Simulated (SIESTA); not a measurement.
## SiC (Moissanite 3C) under changes of volume

One of the cells (10.346 Å³/atom); the others are scaled copies at fixed shape and fractional positions:

```
CELL_PARAMETERS angstrom
0.00000 2.17900 2.17900
2.17900 0.00000 2.17900
2.17900 2.17900 0.00000
ATOMIC_POSITIONS crystal
Si 0.00000 0.00000 0.00000
C 0.75000 0.75000 0.75000
```

| Item | Value |
| --- | --- |
| Program | SIESTA 5.4.2 |
| Functional | PBE |
| Potentials or basis | SG15 1.2 (PBE files) or PseudoDojo by element |
| Basis | DZP (energy shift 0.003 Ry) |
| Grid cutoff | 500 Ry |
| Energy shift | 0.003 Ry |
| k mesh | 10 × 10 × 10 |
| Occupations | fermi-dirac, width 0.05 eV |
| Spin | no spin polarisation |

```csv
volume (Å³/atom),energy over the lowest point (meV/atom),pressure (GPa),gap on the mesh (eV)
9.725,61.77,23.0,1.32
9.932,36.01,17.0,1.34
10.139,?,?,?
10.346,5.80,6.6,1.37
10.553,0.18,2.2,1.39
10.760,0.00,-1.8,1.40
10.967,4.80,-5.5,1.41
```

Q: What does the run at 10.139 Å³/atom give?

A: Energy over the lowest point 17.56 meV/atom; pressure 11.6 GPa; gap on the mesh 1.36 eV.

Worked out: A Birch-Murnaghan fit of order 3 (a polynomial in V^(-2/3)) to the other rows has its minimum at 10.66 Å³/atom with B0 = V·E''(V) = 208 GPa and B' = 4.0. It gives 17.57 meV/atom at 10.139 Å³/atom, against the run's 17.56, and -dE/dV = 11.6 GPa, against 11.6. A straight line through the other rows of the gap, of slope 0.76 eV per unit of ln V, gives 1.35 eV, against the run's 1.36.

Energies are extrapolated to zero smearing.

Caveats: the basis of atomic orbitals isn't converged, which shifts pressures, moduli and gaps.

A mesh can miss the band edges.

Run times: 7 timed runs behind this (PBE single point; inputs of 2 atoms) took 38 to 41 s of wall time each (median 40 s), on one thread of AMD EPYC 9R45 (Zen 5). Launch command of the longest: `siesta < SiC.fdf > SiC.out 2>&1`. The hosts were shared with other jobs.
